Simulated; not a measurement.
## ZrW2 under pressure

Method: DFT PBEsol, scalar-relativistic, plane waves, PAW. Cutoff 420 eV, 8×8×8 k-points (Γ-centred), Fermi-Dirac smearing of 0.15 eV. No spin polarisation. Phonons by linear response, acoustic sum rule imposed.

Equilibrium structure at this level:
```cif
data_structure
_symmetry_space_group_name_H-M 'Fd-3m:1'
_symmetry_Int_Tables_number 227
_cell_length_a 7.5799
_cell_length_b 7.5799
_cell_length_c 7.5799
_cell_angle_alpha 90.000
_cell_angle_beta 90.000
_cell_angle_gamma 90.000
_cell_volume 435.51
loop_
_atom_site_label
_atom_site_type_symbol
_atom_site_symmetry_multiplicity
_atom_site_Wyckoff_symbol
_atom_site_fract_x
_atom_site_fract_y
_atom_site_fract_z
_atom_site_occupancy
Zr1 Zr 8 a 0.50000 0.00000 0.50000 1
W1 W 16 d 0.12500 0.62500 0.12500 1
```

In a metal, frequencies and elastic constants depend on the k mesh and the smearing, soft modes and shear constants most. Spin–orbit coupling is left out, which matters for heavy elements.

**Question.** The cell is relaxed again at 8 and 25 GPa. How do volume, gap and optical modes at Γ (cm⁻¹, counted from the lowest optical one; a degenerate one stands once) change?

**Answer.**
|  | 0 GPa | 8 GPa | 25 GPa |
| --- | --- | --- | --- |
| V/V0 | 1.000 | 0.967 | 0.912 |
| gap (eV) | 0.00 | 0.00 | 0.00 |
| mode 1 | 133 | 134 | 135 |
| mode 4 | 164 | 173 | 190 |
| mode 7 | 170 | 180 | 198 |
| mode 9 | 202 | 212 | 229 |
| mode 12 | 206 | 220 | 245 |
| mode 15 | 265 | 284 | 319 |

Run times: 3 timed runs behind this (PBEsol phonon) needed 98 s to 1.8 min of wall time each, on 2 threads (processor not recorded). The program was a development build.
